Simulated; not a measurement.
The system is InTe.

```
Te In
1.0
     3.88236    0.00000    0.00000
     0.00000    3.88236    0.00000
     0.00000    0.00000    3.88236
Te In
1 1
Direct
  0.50000 0.50000 0.50000
  0.00000 0.00000 0.00000
```

The cell comes from a database or a generator and needn't be the stable form of this composition.

| Quantity | Value |
| --- | --- |
| Program | unnamed code |
| Task | relaxation of cell and atoms |
| Functional | B3LYP |
| Potentials or basis | built-in PAW |
| Cutoff | 420 eV (not typed: the program's choice for these potentials) |
| k mesh | 4 × 4 × 4 |
| Occupations | fermi-dirac, width 0.05 eV |
| Spin | no spin polarisation |

At the start: volume 29.26 Å³/atom.

Problem. Where does the relaxation end?

Solution. It ends after 4 steps and the volume is 31.82 Å³/atom (+8.8 %); space group Pm-3m (No. 221, to 0.05 Å).

The path:
```
step  energy change (eV)  largest force (eV/Å)  volume (Å³)
   1              0.0000                0.0000        58.52
   2             -0.0489                0.0000        63.41
   3             -0.0490                0.0000        63.65
   4             -0.0500                0.0000        63.65
```

Final structure:
```cif
data_structure
_symmetry_space_group_name_H-M 'P 1'
_symmetry_Int_Tables_number 1
_cell_length_a 3.9926
_cell_length_b 3.9926
_cell_length_c 3.9926
_cell_angle_alpha 90.000
_cell_angle_beta 90.000
_cell_angle_gamma 90.000
_cell_volume 63.65
loop_
_atom_site_label
_atom_site_type_symbol
_atom_site_fract_x
_atom_site_fract_y
_atom_site_fract_z
_atom_site_occupancy
Te1 Te 0.50000 0.50000 0.50000 1
In1 In 0.00000 0.00000 0.00000 1
```

Caveat: the k mesh is coarse (spacing up to 0.40 Å⁻¹), so the values aren't converged, least of all with exact exchange; the plane-wave basis is chosen anew once the cell has moved, so the energies of steps on either side of that aren't comparable; the PAW data sets come from PBE, with cores solved anew for the run's functional, which leaves a small shift of forces and pressure.

The B3LYP cell relaxation behind this (2 atoms in its input) took 55 s (wall time) on one NVIDIA H100 GPU, with 2 threads of AMD EPYC 7R13 (Zen 3). The host was shared, and the program was a development build.
